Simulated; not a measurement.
# Fe3Si (Fm-3m): equation of state

One table from this session's results is given with a row withheld; the runs are named, their logs left out.

Program: an electronic-structure code. Level of theory: DFT PBE, scalar-relativistic, plane waves, PAW. These are calculated values, not measurements.

Spin polarisation is switched off on purpose; where the compound carries moments, volume, stiffness and gap are then not the real material's.

### The starting structure

The structure is cubic, space group Fm-3m (No. 225). Conventional cell: a = 5.531 Å, b = 5.531 Å, c = 5.531 Å, α = 90.00°, β = 90.00°, γ = 90.00°. Fe (site symmetry m-3m) is surrounded by 8 Fe at 2.39 Å and 6 Si at 2.77 Å. Fe (site symmetry -43m) has 4 Fe at 2.39 Å and 4 Si at 2.39 Å as nearest neighbours. Si (site symmetry m-3m) has 14 Fe at 2.39 to 2.77 Å as nearest neighbours.

Structure file:

```
Fe Si
1.0
     0.00000    2.76546    2.76546
     2.76546    0.00000    2.76546
     2.76546    2.76546    0.00000
Fe Si
3 1
Direct
  0.50000 0.50000 0.50000
  0.25000 0.25000 0.25000
  0.75000 0.75000 0.75000
  0.00000 0.00000 0.00000
```

An earlier run at PBE left this cell at 10.575 Å³/atom and -0.02 GPa (12×12×12 mesh).

Volume factors to run: 0.980, 1.020, 0.960, 1.040.

Set-up of the first run:

The input, input.yaml:

```yaml
crystal:
  lattice:
    - [0.0, 2.7468989931, 2.7468989931]
    - [2.7468989931, 0.0, 2.7468989931]
    - [2.7468989931, 2.7468989931, 0.0]
  atoms:
    - { symbol: Fe, position: [0.5, 0.5, 0.5] }
    - { symbol: Fe, position: [0.25, 0.25, 0.25] }
    - { symbol: Fe, position: [0.75, 0.75, 0.75] }
    - { symbol: Si, position: [0.0, 0.0, 0.0] }
basis:
  ecutwfc: 420
  ecutrho_ratio: 4
kpoints:
  mp_grid: { grid: [12, 12, 12] }
hamiltonian:
  xc: pbe
scf:
  occupations: { method: gaussian, width: 0.05 }
output:
  forces: true
  stress: true
  eigenvalues: true
```

Launch:

```console
$ dft run input.yaml --threads 1 --pin off --max-ram 2560MiB --backend cpu --events-out ev --progress --plain --runs-dir out
```

Among the steps run: At 0.980 of the relaxed volume; Volume × 1.020; Scaling the volume by 0.960; Scaling the volume by 1.040.

One table of the session follows, with a row left open; its other results are not shown here.

It belongs to the step «The fit». 

```
volume (Å³/atom)  energy (meV/atom)  pressure (GPa)
          10.152              14.40           11.45
          10.363               3.42            5.40
          10.575               0.00           -0.02
          10.786                  ?               ?
          10.998              12.80           -9.23
```

Estimate the missing values for volume (Å³/atom) = 10.786.

Worked estimate for «energy (meV/atom)». A straight line through the neighbours (10.575, 0.00) and (10.998, 12.80) gives 0.00 + (12.80 − 0.00) × (10.786 − 10.575) / (10.998 − 10.575) = 6.38; a parabola fitted to 3 rows on both sides gives 3.12.

As computed: energy (meV/atom): 3.37; pressure (GPa): -4.88. In «energy (meV/atom)» the line misses by +3.01 and the parabola by -0.25.

Cost: 5 of the runs behind this (inputs of 4 atoms) took 4.7 to 74 s of wall time each (median 6.1 s), on one thread of Intel Xeon at 2.7 GHz. The hosts were shared, and the program was a development build.
